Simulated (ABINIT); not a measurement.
LaP:

```
La P
1.0
     0.00000    3.01250    3.01250
     3.01250    0.00000    3.01250
     3.01250    3.01250    0.00000
La P
1 1
Direct
  0.00000 0.00000 0.00000
  0.50000 0.50000 0.50000
```

```yaml
Program: ABINIT 10.8.3 (patched build)
Task: relaxation of cell and atoms
Functional: LDA
Potentials_or_basis: JTH PAW LDA v2.0
Cutoff: 544 eV
k_mesh: 6 × 6 × 6
Occupations: fermi-dirac, width 0.05 eV
Spin: no spin polarisation
```

At the start: pressure -3.0 GPa; volume 27.34 Å³/atom.

How do energy, volume and symmetry change on relaxing?

Over 4 steps the energy falls by 10.3 meV/atom and the volume is 26.27 Å³/atom (-3.9 %); space group Fm-3m (No. 225, to 0.05 Å).

Step by step:
| step | energy change (eV) | largest force (eV/Å) | pressure (GPa) | volume (Å³) |
| --- | --- | --- | --- | --- |
| 1 | 0.0000 | 0.0000 | -3.00 | 54.68 |
| 2 | -0.0084 | 0.0000 | -2.35 | 54.18 |
| 3 | -0.0206 | 0.0000 | 0.08 | 52.48 |
| 4 | -0.0207 | 0.0000 | 0.00 | 52.54 |

Final structure:
```cif
data_structure
_symmetry_space_group_name_H-M 'P 1'
_symmetry_Int_Tables_number 1
_cell_length_a 4.2039
_cell_length_b 4.2039
_cell_length_c 4.2039
_cell_angle_alpha 60.000
_cell_angle_beta 60.000
_cell_angle_gamma 60.000
_cell_volume 52.54
loop_
_atom_site_label
_atom_site_type_symbol
_atom_site_fract_x
_atom_site_fract_y
_atom_site_fract_z
_atom_site_occupancy
La1 La 0.00000 0.00000 0.00000 1
P1 P 0.50000 0.50000 0.50000 1
```

The LDA cell relaxation behind this (2 atoms in its input) took 55 s of wall time on one thread of Arm Neoverse V1. Command: `abinit run.abi > log 2>&1`. The host was shared with other jobs, which can slow a run.
